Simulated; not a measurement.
# ScAs: a single-point run

Wanted: a converged single-point run for ScAs, and a check of what comes out. The structure is shown as the input types it.

Program: an electronic-structure code. Level of theory: density functional or hybrid calculation with the settings of its input, plane waves (as first typed). These are calculated values, not measurements.

4 further runs of the same task are left out: 1 for a known fault of the program, 3 that didn't finish.

### 1 The starting structure

The structure is cubic, space group Fm-3m (No. 225). Conventional cell: a = 5.474 Å, b = 5.474 Å, c = 5.474 Å, α = 90.00°, β = 90.00°, γ = 90.00°. Sc (site symmetry m-3m) has 6 As at 2.74 Å as nearest neighbours. As (site symmetry m-3m) is surrounded by 6 Sc at 2.74 Å.

Structure file:

```cif
data_structure
_symmetry_space_group_name_H-M 'Fm-3m'
_symmetry_Int_Tables_number 225
_cell_length_a 5.4742
_cell_length_b 5.4742
_cell_length_c 5.4742
_cell_angle_alpha 90.000
_cell_angle_beta 90.000
_cell_angle_gamma 90.000
_cell_volume 164.05
loop_
_atom_site_label
_atom_site_type_symbol
_atom_site_symmetry_multiplicity
_atom_site_Wyckoff_symbol
_atom_site_fract_x
_atom_site_fract_y
_atom_site_fract_z
_atom_site_occupancy
Sc1 Sc 4 a 0.00000 0.00000 0.00000 1
As1 As 4 b 0.50000 0.00000 0.00000 1
```

### 2 The calculation

input.yaml reads:

```yaml
crystal:
  lattice:
    - [0.0, 2.7371058965, 2.7371058965]
    - [2.7371058965, 0.0, 2.7371058965]
    - [2.7371058965, 2.7371058965, 0.0]
  atoms:
    - { symbol: Sc, position: [0.0, 0.0, 0.0] }
    - { symbol: As, position: [0.5, 0.5, 0.5] }
kpoints:
  mp_grid: { grid: [1, 1, 1] }
hamiltonian:
  xc: pbe
scf:
  occupations: { method: fermi_dirac, width: 0.02 }
  n_extra_bands: 4
output:
  forces: true
  stress: true
  eigenvalues: true
```

The run is started by

```console
> dft run input.yaml --threads 4 --pin off --max-ram 3686MiB --backend cpu --events-out ev --progress --plain --runs-dir out
```

**Question.** How will this run end, and is anything wrong with its input?

The run converged and reported no error. It gives a pressure of 60 GPa, which is large; a structure far from rest gives such values too, whatever the setting.

Look at the input: kpoints.mp_grid.grid is [1, 1, 1]. The zone is sampled at a single point, which suits only large cells or molecules.

Run again and compare: set kpoints.mp_grid.grid to [6, 6, 6].

Of two timed runs behind this (inputs of 2 atoms), the shorter took 0.29 s of wall time and the longer 0.34 s, on 4 threads of Arm Neoverse V2. Of these: PBE single point, 0.34 s. The hosts were shared with other jobs. The program was a development build.
